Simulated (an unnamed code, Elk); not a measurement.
## Tm: Kohn–Sham core eigenvalues

```
Tm
1.0
     0.00000    2.46803    2.46803
     2.46803    0.00000    2.46803
     2.46803    2.46803    0.00000
Tm
1
Direct
  0.00000 0.00000 0.00000
```

Structure from Materials Project entry mp-10660 (possibly hypothetical), not relaxed further.

Semilocal functionals without a Hubbard term describe localised f shells poorly; where the shell is localised, the real material differs.

Runs of this kind can end on a higher state of the open shell or of the magnetic order, so this needn't be the ground state of the method.

Theory: Elk 11.2.3 with local patches, DFT, PBE, all-electron APW+lo, Dirac cores, scalar-relativistic bands.

Sampling and basis: a Γ-centred 10×10×10 k mesh, Fermi–Dirac smearing of 0.0272 eV, R·Kmax = 8 on the mean sphere radius, lmax = 10, spin-polarised from start moments Tm up, ending with a cell moment of 1.09 μB; the unnamed code's LAPW agrees with Elk's plain run of this crystal in finding no gap and within 0.2 μB a magnetic atom in the moment (where the two part, Elk's levels and gaps are left out).

Levels are Kohn–Sham eigenvalues in eV below the Fermi level. Cores are solved by the Dirac equation on point nuclei, without Breit or QED terms; the bands are scalar-relativistic. These are initial-state values: measured binding energies are usually larger (except deep s levels of the heaviest atoms), while splittings and shifts carry over better.

Tm (sphere radius 2.80 bohr, 67.36 e inside): 1s 59217.8, 2s 9983.5, 2p1/2 9514.7, 2p3/2 8534.5, 3s 2242.4, 3p1/2 2036.4, 3p3/2 1829.40, 3d3/2 1478.32, 3d5/2 1433.09, 4s 440.22, 4p1/2 357.37, 4p3/2 310.60, 4d3/2 174.39, 4d5/2 165.88

What are the spin–orbit splittings of the core shells of Tm?

2p 980.2 eV, 3p 207.0 eV, 3d 45.2 eV, 4p 46.8 eV, 4d 8.5 eV.

Wall-clock: unnamed code, 3.7 min, on one thread (processor not recorded). Time covers all that its run computed. The unnamed code was a development build.
